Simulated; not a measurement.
The system is GaAs.

```
As Ga
1.0
    -2.47805    2.63170    1.48483
     2.47805   -2.63170    1.48483
     2.47805    2.63170   -1.48483
As Ga
1 1
Direct
  0.95242 0.95242 0.00000
  0.60206 0.10206 0.50000
```

Measurements of this composition are mostly on another form, of space group No. 216.

| Quantity | Value |
| --- | --- |
| Program | unnamed code |
| Task | relaxation of cell and atoms |
| Functional | PBE0 |
| Potentials or basis | built-in PAW |
| Cutoff | 420 eV (not typed: the program's choice for these potentials) |
| k mesh | 5 × 5 × 5 |
| Occupations | fermi-dirac, width 0.05 eV |
| Spin | no spin polarisation |

At the start: volume 19.37 Å³/atom.

Question: Where does the relaxation end?

Answer: It ends after 12 steps and the volume is 18.50 Å³/atom (-4.5 %); space group Immm (No. 71, to 0.05 Å).

The path:
| step | energy change (eV) | largest force (eV/Å) | volume (Å³) |
| --- | --- | --- | --- |
| 1 | 0.0000 | 0.0171 | 38.73 |
| 2 | -0.1280 | 0.0894 | 36.98 |
| 3 | -0.1368 | 0.0537 | 36.79 |
| 4 | -0.1394 | 0.0380 | 37.47 |
| 5 | -0.1420 | 0.0354 | 37.28 |
| 6 | -0.1637 | 0.1172 | 36.85 |
| 7 | -0.1757 | 0.0410 | 36.41 |
| 8 | -0.1858 | 0.0353 | 36.86 |
| 9 | -0.1880 | 0.0056 | 37.02 |
| 10 | -0.1883 | 0.0014 | 37.01 |
| 11 | -0.1884 | 0.0006 | 37.00 |
| 12 | -0.1874 | 0.0006 | 37.00 |

Final structure:
```
As Ga
1.0
    -2.23641    2.64406    1.56430
     2.23641   -2.64406    1.56430
     2.23641    2.64406   -1.56430
As Ga
1 1
Cartesian
  0.0000 0.0000 3.2123
  0.0000 2.6441 0.0868
```

Caveat: the k mesh is coarse (spacing up to 0.49 Å⁻¹), so the values aren't converged, least of all with exact exchange; the plane-wave basis is chosen anew once the cell has moved, so the energies of steps on either side of that aren't comparable; the PAW data sets come from PBE, with cores solved anew for the run's functional, which leaves a small shift of forces and pressure.

The PBE0 cell relaxation behind this (2 atoms in its input) took 2.3 min (wall time) on one NVIDIA H100 GPU, with 2 threads of AMD EPYC 7R13 (Zen 3). The host was shared, so the time is rough. The program was a development build.
